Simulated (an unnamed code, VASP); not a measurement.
Two plane-wave programs on Ti2O

```
Ti O
1.0
     2.89981    0.00000    0.00000
    -1.44990    2.51131    0.00000
     0.00000    0.00000    4.68137
Ti O
2 1
Direct
  0.33333 0.66667 0.72126
  0.66667 0.33333 0.27874
  0.00000 0.00000 0.00000
```

Change from the starting cell: volume scaled by 0.98.

Alike in both runs: task single point; functional PBE; k mesh 10 × 10 × 6; occupations fermi-dirac, width 0.05 eV; no spin polarisation.

|  | VASP | unnamed code |
| --- | --- | --- |
| version | VASP 6.6.1 | unnamed code |
| potentials or method | VASP PAW PBE potentials, release 64 (Ti_sv, O) | unnamed-code PAW |
| plane-wave cutoff (eV) | 520 | 420 |
| valence electrons in the cell | 30 | 30 |

```tsv
	VASP	unnamed code	unnamed code less VASP
gap on the k mesh at the Fermi level (eV)	none	none	-
pressure (GPa)	16.9	16.7	-0.18
largest component of the traceless stress (GPa)	4.35	4.32	-0.022
rms of the force components (eV/Å)	0.504	0.528	+0.0243
```

Atom by atom the forces differ by 0.024 eV/Å (rms over components). A gap of «none» marks a metal or a gap that the smearing closes. With one functional, cell and mesh, what is left measures potentials, basis and numerics.

Caveats: semilocal functionals often make such compounds metallic where correlation or magnetic order opens a gap, which also shifts bond lengths; forces of over 1 eV/Å show positions far from the minimum, so gaps and moduli don't describe the material at rest; the pressure holds a Pulay correction of +0.4 GPa for the finite cutoff (unnamed code).

Time and hardware:

- unnamed code: 2 s of wall time on 1 thread of an Intel Xeon at 2.3 GHz, started by `dft run input.yaml --threads 1 --pin off --max-ram 3584MiB --backend cpu --events-out ev --progress --plain --runs-dir out`.

Each run was timed once on a shared host, so it is rough. A time includes anything else that the run computed. The unnamed code was a development build. These times show the scale of the cost.
